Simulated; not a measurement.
**V3Fe: pressure against volume**

V3Fe, Fm-3m, a = 5.831 Å. The structure is a Materials Project entry; whether it is the stable form wasn't checked. The program: PBE, PAW, 420 eV, Γ-centred 12×12×12 mesh on 4 atoms, Gaussian smearing 0.10 eV; no spin polarisation. Symmetry fixes shape and atoms, so the cell is only scaled; pressure is positive in compression.

| V (Å³/atom) | P (GPa) |
| --- | --- |
| 10.904 | 34.94 |
| 11.276 | 24.11 |
| 11.648 | 14.83 |
| 12.019 | 6.86 |
| 12.391 | 0.01 |
| 12.763 | -5.87 |
| 13.135 | -10.92 |
| 13.630 | ? |

Task: Take V0 = 12.391 Å³/atom, count pressures from its P0 = 0.01 GPa, fit the third-order Birch–Murnaghan form to the other rows, and predict the missing pressure.

Result: With the Eulerian strain f = ½[(V0/V)^(2/3) − 1] and y = (P − P0)/[3f(1 + 2f)^(5/2)], the form is the line y = B0 + 1.5 B0 (B0′ − 4) f. Rows (f, y): 0.04448, 211.5; 0.03244, 211.6; 0.02104, 211.8; 0.01026, 211.5; -0.00976, 211.0; -0.01906, 210.7. Means f = 0.01323, y = 211.35; Σ(Δf)² = 0.002987, ΣΔfΔy = 0.04159; the slope is their ratio. y = 211.2 + 13.93 f GPa, so B0 = 211.2 GPa and B0′ = 4 + 2 × (13.93)/(3 × 211.2) = 4.04. At V = 13.630, f = -0.03078, y = 210.77 and P = -16.59 GPa. The run gave -16.55 GPa, so the fit is 0.04 GPa too low, within twice the rms miss on the fitted rows (0.02 GPa). The form still works here, 22 % of the fitted range beyond its end.

Spin polarisation was left out, and a magnetic state may lie lower.

Wall times with 4 atoms in the input, where recorded: PBE single point (7 runs), 5.2 to 7 s each; PBE cell relaxation, 22 s. They ran on one thread (processor not recorded). Each time covers all that its run computed. The program was a development build.
